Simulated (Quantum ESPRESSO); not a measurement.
## WN2: zone-centre phonons under several settings

```
W N
1.0
     2.91641    0.00000    0.00000
    -1.45821    2.52569    0.00000
     0.00000    0.00000    3.90111
W N
1 2
Direct
  0.66667 0.33333 0.50000
  0.00000 0.00000 0.18175
  0.00000 0.00000 0.81825
```

The cell comes from a database or a generator and needn't be the stable form of this composition.

All runs used Quantum ESPRESSO 7.5; potentials PseudoDojo 0.4.1 SR PBE standard; k mesh 6 × 6 × 4, shifted; no spin polarisation; cutoff 1143 eV; occupations smeared at first, fixed for the response.

| level | geometry | volume (Å³/atom) | pressure (GPa) | lowest optical mode without the field (cm⁻¹) | highest optical mode without the field (cm⁻¹) | sum of the Born charges (e) |
| --- | --- | --- | --- | --- | --- | --- |
| PBE | relaxed at 0 GPa | 9.68 | 0.0 | 547 | 1037 | 0.00 |
| PBE | relaxed at 10 GPa | 9.41 | 10.0 | 567 | 1095 | 0.00 |
| PBE | relaxed at 80 GPa | ? | 80.0 | ? | ? | ? |

**Question.** What stands in the row left open?

**Answer.** Volume 8.20 Å³/atom; lowest optical mode without the field 667 cm⁻¹; highest optical mode without the field 1387 cm⁻¹; sum of the Born charges 0.01 e.

Caveats: the cell is more than 3 GPa from zero pressure, which shifts response properties (some runs).

For the row left open. Caveat: the mesh is thin for the dielectric tensor, Born charges and intensities, which usually come out too large; the cell is more than 3 GPa from zero pressure, which shifts response properties.

Cost: 3 timed runs behind this (PBE phonon) took 5.3 to 7.6 min of wall time each, on one thread of Intel Xeon Platinum 8259CL (Skylake/Cascade Lake). The hosts were shared, so the times are rough.
